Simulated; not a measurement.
**Ti2C: enthalpy against pressure**

Ti2C, R-3m, a = 3.084 Å, c = 14.484 Å. The structure is a Materials Project entry; whether it is the stable form wasn't checked. The program: PBE, PAW, 420 eV, Γ-centred 15×15×15 mesh on 3 atoms, Gaussian smearing 0.10 eV; no spin polarisation. Cell and atoms are relaxed at each pressure, and no other structure is tried, so the rows at high pressure may lie past a change of phase. y is the enthalpy over the state at zero pressure; there V0 = 13.252 Å³/atom. The pressures are the targets, met within 0.03 GPa.

| P (GPa) | y (eV/atom) |
| --- | --- |
| -3.0 | -0.2511 |
| 0.0 | 0.0000 |
| 3.0 | 0.2454 |
| 8.0 | 0.6436 |
| 15.0 | ? |
| 30.0 | 2.2761 |
| 60.0 | 4.2890 |

Question: Fit y = c1 P + c2 P² + c3 P³ to the other rows, say what c1 and c2 mean, and predict the missing value.

Answer: Least squares on the rows shown. y = 0.082552 P − 0.00026125 P² + 1.2795×10⁻⁶ P³. Since dH/dP = V, c1 is V0: 0.082552 eV/GPa × 160.2 = 13.225 Å³ against 13.252; c2 = −V0/(2B0) gives B0 = 158 GPa, where a Birch–Murnaghan fit to the volumes of the same runs (not shown) gives 133 GPa: a cubic over this range folds the higher terms into c2. At P = 15.0 the fit asked for gives 1.1838 eV/atom. The run gave 1.1817 eV/atom, so the fit is 0.0021 eV/atom too high, 0.046 % of the span of the series, against an rms of 0.0006 eV/atom on the fitted rows. With a term in P⁴ added, a fit to the same known rows predicts 1.1814 eV/atom, so most of the miss is curvature that the known rows already hold.

The mesh isn't the same in all rows (15×15×15, 18×18×18).

Timing: 7 of the runs behind this (inputs of 3 atoms) took 68 s to 3.1 min of wall time each (median 2.2 min), on one thread of Intel Xeon 6975P-C (Granite Rapids), where recorded. For example: PBE cell relaxation, 68 s. Some hosts were shared, and the program was a development build.
